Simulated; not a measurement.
The system is HfN.

```xyz
2
Lattice="0.0000 2.4548 2.4548 2.4548 0.0000 2.4548 2.4548 2.4548 0.0000" Properties=species:S:1:pos:R:3 pbc="T T T"
Hf    0.0000    0.0000    0.0000
N     1.2274    1.2274    1.2274
```

The cell comes from a database or a generator and needn't be the stable form of this composition.

Program: an electronic-structure code. Alike in all runs: cell as given; cutoff (eV) 392; smearing fermi-dirac 0.05 eV; basis error allowed 0.001 eV/atom.

Order these runs on this cell by their pressure, lowest first.
A. level PBEsol+U; potentials or basis all-electron LAPW, scalar-relativistic; spin off; U Hf d U = 6 eV; k mesh 9 × 9 × 9
B. level r2SCAN; potentials or basis all-electron LAPW, scalar-relativistic; spin off; k mesh 9 × 9 × 9
C. level PBEsol; potentials or basis all-electron LAPW, relativistic spinors; spin SOC, no magnetisation; k mesh 7 × 7 × 7
D. level LDA; potentials or basis all-electron LAPW, scalar-relativistic; spin off; k mesh 9 × 9 × 9
E. level PBEsol+U; potentials or basis all-electron LAPW, scalar-relativistic; spin off; U Hf d U = 8 eV; k mesh 9 × 9 × 9

D (-9.6 GPa), C (-5.4 GPa), B (-2.2 GPa), A (3.8 GPa), E (7.6 GPa).

Caveats: U is the effective U less J, on atomic orbitals that reach past the spheres (some runs); U without spin polarisation on a metal has little footing (some runs); the k mesh is thin for a metal, which can move the energy by tens of meV per atom (some runs).

Not every run made on this cell is shown here.

Time and hardware: 5 timed runs behind this (inputs of 2 atoms) needed 34 s to 3.7 min of wall time each (median 47 s), on one thread of Arm Neoverse V1 or Intel Xeon at 2.5 GHz (Skylake/Cascade Lake). For example: LDA band structure, 34 s; r2SCAN band structure, 46 s; PBEsol band structure with spin-orbit coupling, 3.7 min. The times give a sense of scale, and aren't a controlled comparison. The hosts were shared, so the times are rough. The program was a development build.
